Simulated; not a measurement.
Crystal: ScGa3.

```
Ga Sc
1.0
     4.09500    0.00000    0.00000
     0.00000    4.09500    0.00000
     0.00000    0.00000    4.09500
Ga Sc
3 1
Direct
  0.50000 0.50000 0.00000
  0.50000 0.00000 0.50000
  0.00000 0.50000 0.50000
  0.00000 0.00000 0.00000
```

| Quantity | Value |
| --- | --- |
| Program | unnamed code |
| Task | relaxation of cell and atoms |
| Functional | r2SCAN |
| Dispersion | rVV10 |
| Potentials or basis | built-in PAW |
| Cutoff | 500 eV (not typed: the program's choice for these potentials) |
| k mesh | 7 × 7 × 7 |
| Occupations | fermi-dirac, width 0.05 eV |
| Spin | no spin polarisation |

At the start: volume 17.17 Å³/atom.

Problem. How do energy, volume and symmetry change on relaxing?

Solution. It ends after 5 steps and the volume is 16.65 Å³/atom (-3.0 %); space group Pm-3m (No. 221, to 0.05 Å).

The path:
| step | energy change (eV) | largest force (eV/Å) | volume (Å³) |
| --- | --- | --- | --- |
| 1 | 0.0000 | 0.0000 | 68.67 |
| 2 | -0.0132 | 0.0000 | 65.56 |
| 3 | -0.0168 | 0.0000 | 66.67 |
| 4 | -0.0169 | 0.0000 | 66.59 |
| 5 | -0.0159 | 0.0000 | 66.59 |

Final structure:
```
CELL_PARAMETERS angstrom
4.05327 0.00000 0.00000
0.00000 4.05327 0.00000
0.00000 0.00000 4.05327
ATOMIC_POSITIONS crystal
Ga 0.50000 0.50000 0.00000
Ga 0.50000 0.00000 0.50000
Ga 0.00000 0.50000 0.50000
Sc 0.00000 0.00000 0.00000
```

Caveat: the plane-wave basis is chosen anew once the cell has moved, so the energies of steps on either side of that aren't comparable; pairwise dispersion overbinds metals, which lowers pressure and volume; the PAW data sets come from PBE, with cores solved anew for the run's functional, which leaves a small shift of forces and pressure.

Timing: the run behind this (4 atoms in its input) took 23 s (wall time) on 2 threads of Intel Xeon Platinum 8488C (Sapphire Rapids), with a peak memory of 0.7 GiB. Launch command: `dft run input.yaml --threads 2 --pin off --max-ram 5632MiB --backend cpu --events-out ev --progress --plain --runs-dir out`. The host was shared, so the time is rough. The program was a development build.
